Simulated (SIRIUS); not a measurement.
The system is TiSi.

```
CELL_PARAMETERS angstrom
1.81618 -2.11762 0.00000
1.81618 2.11762 0.00000
0.00000 0.00000 3.80393
ATOMIC_POSITIONS crystal
Ti 0.50000 0.50000 0.00000
Si 0.00000 0.00000 0.50000
```

The cell comes from a database or a generator and needn't be the stable form of this composition.

Base run:

* Program: SIRIUS 7.10.0
* Functional: BLYP
* Potentials or basis: PseudoDojo 0.4.1 PBE standard (scalar relativistic)
* Cutoff: 1152 eV
* Density cutoff: 4606 eV
* k mesh: 7 × 7 × 5
* Occupations: fermi-dirac, width 0.05 eV
* Spin: no spin polarisation

Its results: band gap on the k mesh none (metal or under the smearing width); pressure 6.6 GPa.

Task: The run is repeated on the same cell with these changes: functional from BLYP to PBE; libxc names from ["XC_GGA_X_B88", "XC_GGA_C_LYP"] to ["XC_GGA_X_PBE", "XC_GGA_C_PBE"]. What comes out?

Result: Band gap on the k mesh none (metal or under the smearing width); pressure -0.1 GPa.

Caveats: the potentials were made for another functional, which shifts forces and pressure (some runs).

Wall-clock times with 2 atoms in the input: PBE single point, 30 s; BLYP single point, 30 s. They ran on one thread of Arm Neoverse V2. Each time covers all that its run computed. The hosts were shared with other jobs.
